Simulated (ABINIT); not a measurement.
BaFeO3, 5 atoms in the cell. The typed cell holds 5 atoms: a = 4.020 Å, b = 4.020 Å, c = 4.020 Å, α = 90.00°, β = 90.00°, γ = 90.00°.  The cell isn't the ideal one: atoms moved at random, drawn with an rms of 0.05 Å.

```yaml
Program: ABINIT 10.8.3 (patched build)
Task: single point
Functional: PBEsol
Potentials_or_basis: JTH PAW PBE v2.0
Cutoff: 707 eV
k_mesh: 7 × 7 × 7
Occupations: fermi-dirac, width 0.05 eV
Spin: collinear spin, ferromagnetic start
Starting_moments: "[0.0, 3.0, 0.0, 0.0, 0.0] μB"
Fine-grid_cutoff: 1306.15 eV
```

Potentials or basis: JTH PAW PBE v2.0.

The run is started by

```sh
$ mpirun --bind-to none -np 4 abinit run.abi > log 2>&1
```

Hardware: 4 MPI ranks on Intel(R) Xeon(R) 6975P-C (Granite Rapids) (shared host).

Q: How long does it take, and how much memory?

A: Wall time 8.5 min on 4 MPI ranks on Intel(R) Xeon(R) 6975P-C (Granite Rapids), with other jobs on the host, peak memory 1.3 GiB a rank. Counts: scf iterations 35, mpi ranks 4, k points 172, bands 28, plane waves 2790.
